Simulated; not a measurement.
FeO2:

```
Fe O
1.0
     1.49585    0.86363    4.92114
    -1.49585    0.86363    4.92114
     0.00000   -1.72726    4.92114
Fe O
1 2
Direct
  0.50000 0.50000 0.50000
  0.23208 0.23208 0.23208
  0.76792 0.76792 0.76792
```

The cell comes from a database or a generator and needn't be the stable form of this composition.

Base run:

| Quantity | Value |
| --- | --- |
| Program | unnamed code |
| Functional | PBEsol |
| Potentials or basis | built-in PAW |
| Cutoff | 420 eV (not typed: the program's choice for these potentials) |
| k mesh | 10 × 10 × 10 |
| Occupations | fermi-dirac, width 0.05 eV |
| Spin | collinear spin, ferromagnetic start |
| Starting moments | [3.0, 0.0, 0.0] μB |
| Hubbard terms | Fe d U = 6 eV |

Its results: band gap on the k mesh none (metal or under the smearing width); pressure -2.7 GPa; net moment 4.00 μB per cell; site moments Fe +3.68; O -0.03 μB; largest force 0.184 eV/Å.

Problem. After a change of settings the same cell gave: band gap on the k mesh none (metal or under the smearing width); pressure -7.4 GPa; net moment 4.00 μB per cell; site moments Fe +3.45; O +0.09 μB; largest force 0.542 eV/Å. Which change was it?
A. hubbard terms from Fe d U = 6 eV to Fe d U = 4 eV
B. hubbard terms from Fe d U = 6 eV to none; hubbard projectors from ortho-atomic (the default) to none
C. hubbard terms from Fe d U = 6 eV to Fe d U = 3 eV

Solution. C.

Caveats: the magnetic or orbital state may not be the lowest; a cell with one magnetic atom can't hold antiferromagnetic order, which such compounds often take; the PAW data sets come from PBE, with cores solved anew for the run's functional, which leaves a small shift of forces and pressure.

Runs at the PBE level aren't shown here.

Timing: 5 timed runs behind this (inputs of 3 atoms) took 16 s to 2.6 min of wall time each (median 20 s), on 2 threads of Arm Neoverse V2. Launch command: `dft run input.yaml --threads 2 --pin off --max-ram 5632MiB --backend cpu --events-out ev --progress --plain --runs-dir out`. The hosts were shared, so the times are rough. The program was a development build.
